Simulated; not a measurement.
CuO:

```
Cu O
1.0
     0.00000   -2.11656   -2.11656
    -2.11656    0.00000   -2.11656
     2.11656    2.11656   -4.23312
Cu O
2 2
Direct
  0.50389 0.47699 0.48801
  0.00389 0.97699 0.98801
  0.74611 0.77301 0.76199
  0.24611 0.27301 0.26199
```

The cell comes from a database or a generator and needn't be the stable form of this composition.

* Program: an electronic-structure code
* Task: relaxation of cell and atoms
* Functional: PBEsol
* Potentials or basis: built-in PAW
* Cutoff: 420 eV (not typed: the program's choice for these potentials)
* k mesh: 10 × 10 × 6
* Occupations: fermi-dirac, width 0.05 eV
* Spin: no spin polarisation

At the start: volume 9.48 Å³/atom.

Question: Where does the relaxation end?

Answer: It ends after 8 steps and the volume is 9.10 Å³/atom (-4.1 %); space group Fm-3m (No. 225, to 0.05 Å).

Step by step:
```
step  energy change (eV)  largest force (eV/Å)  volume (Å³)
   1              0.0000                1.1113        37.93
   2             -0.0898                0.9736        37.23
   3             -0.2575                0.0061        36.36
   4             -0.2583                0.0023        36.42
   5             -0.2587                0.0001        36.43
   6             -0.2519                0.0001        36.43
   7             -0.2522                0.0000        36.39
   8             -0.2519                0.0000        36.39
```

Final structure:
```
Cu O
1.0
     0.00027   -2.08817   -2.08497
    -2.08792    0.00021   -2.08491
     2.09003    2.09010   -4.17215
Cu O
2 2
Direct
  0.50000 0.50000 0.50000
  0.00000 0.00000 0.00000
  0.75000 0.75000 0.75000
  0.25000 0.25000 0.25000
```

Caveat: the plane-wave basis is chosen anew once the cell has moved, so the energies of steps on either side of that aren't comparable; the pressure holds a Pulay correction of +0.9 GPa for the finite cutoff; the run has no spin polarisation; the PAW data sets come from PBE, with cores solved anew for the run's functional, which leaves a small shift of forces and pressure.

The PBEsol cell relaxation behind this (4 atoms in its input) took 2.4 min of wall time on 2 threads of Arm Neoverse V1, with a peak memory of 0.54 GiB. Launch command: `dft run input.yaml --threads 2 --pin off --max-ram 5632MiB --backend cpu --events-out ev --progress --plain --runs-dir out`. The host was shared, and the program was a development build.
